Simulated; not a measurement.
# ZnSe (F-43m): projected density of states in Python

Wanted for ZnSe (F-43m): a projected density of states.

Computed with an electronic-structure code through its Python package. Level of theory: DFT PBE, plane waves, PAW.

**Measured values to compare with.**

From “Alloy Disordering Effects on the Thermal Conductivity and Energy Gap Temperature Dependence of Cd1−xZnxSe Ternary Crystals Grown by the Bridgman Method”, 2023, pmc:10253836, for a bulk crystal of ZnSe at 300 K: band gap 2.695 ± 0.003 eV (an exciton energy, a little under the gap).

The results are compared with them further down.

### 1 Starting point

The structure is cubic, space group F-43m (No. 216). Conventional cell: a = 5.668 Å, b = 5.668 Å, c = 5.668 Å, α = 90.00°, β = 90.00°, γ = 90.00°. Zn (site symmetry -43m) is surrounded by 4 Se at 2.45 Å. Se (site symmetry -43m) is surrounded by 4 Zn at 2.45 Å.

The script holds or builds the structure itself.

### 2 Script

The input, pdos_znse.py:

```python
"""Which atoms and shells make the states of ZnSe."""

import dft as az
import numpy as np

lattice = az.Lattice.of(
    (0.0, 2.8338, 2.8338),
    (2.8338, 0.0, 2.8338),
    (2.8338, 2.8338, 0.0),
)
sites = [
    ("Zn", (0.0, 0.0, 0.0)),
    ("Se", (0.25, 0.25, 0.25)),
]
structure = az.Crystal(lattice=lattice)
for symbol, position in sites:
    structure = structure.atom(symbol, position)

model = structure.calculation()
model = model.kpoints(mesh=(7, 7, 7))
model = model.occupations("fixed").scf(extra_bands=10)
model = model.density_of_states(projected=True, method="smearing", broadening_width=0.15, energy_step=0.1)
out = model.run(threads=1)
data = out.report

dos = out.density_of_states()
energy = np.asarray(dos.energies_ev) - dos.fermi_ev
curves = {}
for site in out.projected_density_of_states().sites:
    for shell in site.shells:
        weight = sum(np.sum(curve.g_bin_mean_per_ev, axis=0) for curve in shell.curves)
        name = f"{site.species} {shell.label}"
        curves[name] = curves.get(name, 0) + weight

print("E-EF   " + " ".join(f"{name:>8s}" for name in curves))
for e in np.arange(-8, 4 + 0.1, 0.5):
    print(f"{e:5.1f}  " + " ".join(f"{np.interp(e, energy, g):8.3f}" for g in curves.values()))
```

### 3 The run

On the command line:

```sh
> python pdos_znse.py
```

The log of the run:

```text
DeckWarning: basis.ecutwfc = 420 eV, auto-derived from the records' recommended cutoffs: set by Zn (normal level)
E-EF      Zn 4S    Zn 3D    Se 4S    Se 4P    Se 3D
 -8.0     0.000    0.000    0.000    0.000    0.000
 -7.5     0.000    0.000    0.000    0.000    0.000
 -7.0     0.000    0.000    0.000    0.000    0.000
 -6.5     0.107   12.495    0.002    1.008    0.000
 -6.0     0.071    7.739    0.090    0.097    0.000
 -5.5     0.000    0.001    0.000    0.000    0.000
 -5.0     0.161    0.035    0.014    0.474    0.000
 -4.5     0.502    0.202    0.063    1.082    0.000
 -4.0     0.148    0.103    0.054    0.430    0.000
 -3.5     0.033    0.026    0.018    0.126    0.000
 -3.0     0.099    0.120    0.054    1.104    0.000
 -2.5     0.072    0.102    0.029    1.317    0.000
 -2.0     0.018    0.076    0.003    1.336    0.000
 -1.5     0.068    0.133    0.035    1.918    0.000
 -1.0     0.013    0.123    0.005    1.791    0.000
 -0.5     0.000    0.045    0.000    0.624    0.000
  0.0     0.000    0.011    0.000    0.134    0.000
  0.5     0.000    0.000    0.000    0.000    0.000
  1.0     0.000    0.000    0.000    0.000    0.000
  1.5     0.002    0.000    0.001    0.000    0.000
  2.0     0.000    0.000    0.000    0.000    0.000
  2.5     0.148    0.001    0.034    0.053    0.000
  3.0     0.073    0.001    0.020    0.040    0.000
  3.5     0.899    0.007    0.106    0.488    0.000
  4.0     0.130    0.001    0.012    0.075    0.000
```

(Warnings from the package without file and line.)

Wall time 2 s (1 thread of Intel Xeon Platinum 8375C at 2.90GHz (Ice Lake), shared host); peak memory 0.39 GiB.

Lines on the test bed's own set-up are left out of the output.

### 4 The run's own record

The report of the run holds:

```csv
item,value
SCF cycles in all,6
k-points solved,20
plane waves,893
bands,24
valence electrons,28
free energy (eV),-8789.52500
Fermi level (eV),6.779
"lowest empty less highest filled level on the mesh, by band count (eV)",1.288
```

### 5 The density of states that the run wrote

From dos.tsv among the run's results, states per cell in windows of 2 eV from the Fermi level (on a coarse mesh the curve is spiky, and it ends where the bands solved end):

```csv
from,to,states
-10,-8,0.00
-8,-6,8.71
-6,-4,2.66
-4,-2,1.91
-2,0,2.70
0,2,0.03
2,4,1.27
4,6,2.28
6,8,2.78
```

### 6 Outcome

```
       quantity                               value
    free energy  -8789.5250 eV (-4394.7625 eV/atom)
gap on the mesh                             1.29 eV
```

**Reading.** On the mesh the gap is 1.29 eV; the true edges may lie between its points. Measured gap of ZnSe: 2.695 eV (an exciton energy, a little under the gap; 300 K; “Alloy Disordering Effects on the Thermal Conductivity and Energy Gap Temperature Dependence of Cd1−xZnxSe Ternary Crystals Grown by the Bridgman Method”, 2023, pmc:10253836). This calculation gives 1.29 eV (-52.2 %). So large a miss can be the level of theory's own, or it may mean another phase, state or a wrong row. Semilocal functionals underestimate gaps, which is the main cause of such a shortfall; excitons and temperature, left out, lower measured gaps and so can't explain it. What to keep in mind:
- Along an axis with an odd division the mesh misses the point at one half; a gap read on a finite mesh is an upper bound on this functional's gap.
- Under fixed occupations the level called the Fermi level is the highest filled one on the SCF mesh; off the mesh a filled band can lie a little above it.
- The crystal has a gap of about 1.29 eV on the mesh; any density of states at or just above the Fermi level is the tail of the broadening.
- No functional is typed, so the default, PBE, holds.
- Curves are summed over the cell's atoms. Only shells that the potentials hold have channels, so projections don't add up to the total, least of all where a shell is missing (p of most metals); heights and places of peaks move with the mesh.
- The density of states is complete only as far up as bands were computed.
